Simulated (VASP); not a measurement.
Crystal: LaNiC2.

```
CELL_PARAMETERS angstrom
3.99680 0.00000 0.00000
0.00000 2.26940 3.05973
0.00000 -2.26940 3.05973
ATOMIC_POSITIONS crystal
La 0.00000 0.00054 0.00054
Ni 0.50000 0.61158 0.61158
C 0.50000 0.45108 0.15180
C 0.50000 0.15180 0.45108
```

The cell is a database's computed one.

| Quantity | Value |
| --- | --- |
| Program | VASP 6.6.1 |
| Task | relaxation of cell and atoms |
| Functional | PBEsol |
| Potentials or basis | VASP PAW PBE potentials, release 64 (La, Ni, C) |
| Cutoff | 520 eV |
| k mesh | 10 × 12 × 12 |
| Occupations | gaussian, width 0.1 eV |
| Spin | no spin polarisation |

At the start: pressure -3.5 GPa; volume 13.88 Å³/atom.

Question: Where does the relaxation end?

Answer: Over 11 steps the energy falls by 5.4 meV/atom and the volume is 13.49 Å³/atom (-2.8 %); space group Amm2 (No. 38, to 0.05 Å).

Step by step:
| step | energy change (eV) | largest force (eV/Å) | pressure (GPa) | volume (Å³) |
| --- | --- | --- | --- | --- |
| 1 | 0.0000 | 0.3061 | -3.54 | 55.51 |
| 2 | -0.0108 | 0.4365 | 2.29 | 53.08 |
| 3 | -0.0202 | 0.1354 | -0.21 | 54.05 |
| 4 | -0.0199 | 0.3079 | 0.75 | 53.83 |
| 5 | -0.0208 | 0.0626 | 0.22 | 53.95 |
| 6 | -0.0214 | 0.0304 | -0.03 | 53.94 |
| 7 | -0.0214 | 0.0262 | 0.01 | 53.94 |
| 8 | -0.0215 | 0.0065 | -0.03 | 53.95 |
| 9 | -0.0215 | 0.0070 | -0.03 | 53.95 |
| 10 | -0.0215 | 0.0193 | 0.05 | 53.94 |
| 11 | -0.0215 | 0.0015 | -0.01 | 53.95 |

Final structure:
```
La Ni C
1.0
     3.94161    0.00000    0.00000
     0.00000    2.26463    3.02172
     0.00000   -2.26463    3.02172
La Ni C
1 1 2
Direct
  0.00000 0.00065 0.00065
  0.50000 0.61187 0.61187
  0.50000 0.45207 0.15040
  0.50000 0.15040 0.45207
```

Caveat: the PAW data sets were made with another functional, which shifts forces and pressure a little.

The PBEsol cell relaxation behind this (4 atoms in its input) took 22 min on one MPI rank of AMD EPYC 9R14 (Zen 4). The command was `mpirun -np 1 vasp_std > vasp.out`. The host was shared, so the time is rough.
